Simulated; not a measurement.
# Relaxation of VO

Theory: DFT PBE+U, scalar-relativistic, plane waves, PAW. Settings: 420 eV cutoff, 16×16×16 k-mesh, Gaussian smearing of 0.02 eV, collinear spin, U_eff V 3.25 eV on d shells.

What was changed: relaxed at 90 GPa.

With moments and this functional the run may sit in a state above the lowest one.

Other phases may be more stable at this pressure.

Input:

```yaml
crystal:
  lattice:
    - [1.4329482354, 0.8273130494, 2.3399946697]
    - [-1.4329482354, 0.8273130494, 2.3399946697]
    - [0.0, -1.6546260989, 2.3399946697]
  atoms:
    - { symbol: V, position: [0.0, 0.0, 0.0], spin: 2.43 }
    - { symbol: O, position: [0.5, 0.5, 0.5] }
basis:
  ecutwfc: 420
kpoints:
  mp_grid: { grid: [16, 16, 16] }
hamiltonian:
  xc: pbe
  hubbard: { sites: [{ species: V, l: d, u_eff: 3.25 }] }
scf:
  occupations: { method: gaussian, width: 0.02 }
output:
  forces: true
  stress: true
  eigenvalues: true
  populations: true
magnetization:
  spin_polarized: true
relax:
  adjacent_minimum: "off"
  f_tol: 0.008
  max_steps: 50
  cell: { stress_tol: 0.08, p_target: 90.0 }
```

F is the free energy. Steps run on the plane waves of an earlier cell, but the last one, and at times one on the way, on a freshly chosen basis, so a repeated geometry can differ a little in energy. The relaxation lowers the enthalpy F + PV at the target pressure, so F itself can rise.

Steps:

```
step F − F(1) (eV) largest force component (eV/Å) V (Å³/atom) P (GPa)
   1         0.0000                           0.000        8.322    82.84
   2         0.1131                           0.000        8.215    88.80
   3         0.1366                           0.000        8.194    90.09
   4         0.1350                           0.000        8.196    90.00
   5         0.1362                           0.000        8.196    89.88
   6         0.1384                           0.000        8.194    90.00
   7         0.1384                           0.000        8.194    89.99
```

Relaxed structure:

```yaml
crystal:
  lattice:
    - [1.42553, 0.82303, 2.32788]
    - [-1.42553, 0.82303, 2.32788]
    - [0.00000, -1.64606, 2.32788]
  atoms:
    - { symbol: V, position: [0.00000, 0.00000, 0.00000] }
    - { symbol: O, position: [0.50000, 0.50000, 0.50000] }
```

The structure is cubic, space group Fm-3m (No. 225). The conventional cell has a = 4.032 Å, b = 4.032 Å, c = 4.032 Å, α = 90.00°, β = 90.00°, γ = 90.00°. Around V (site symmetry m-3m) lie 6 O at 2.02 Å. O (site symmetry m-3m) is surrounded by 6 V at 2.02 Å.

The run converged. The run took of the order of 29 core-seconds.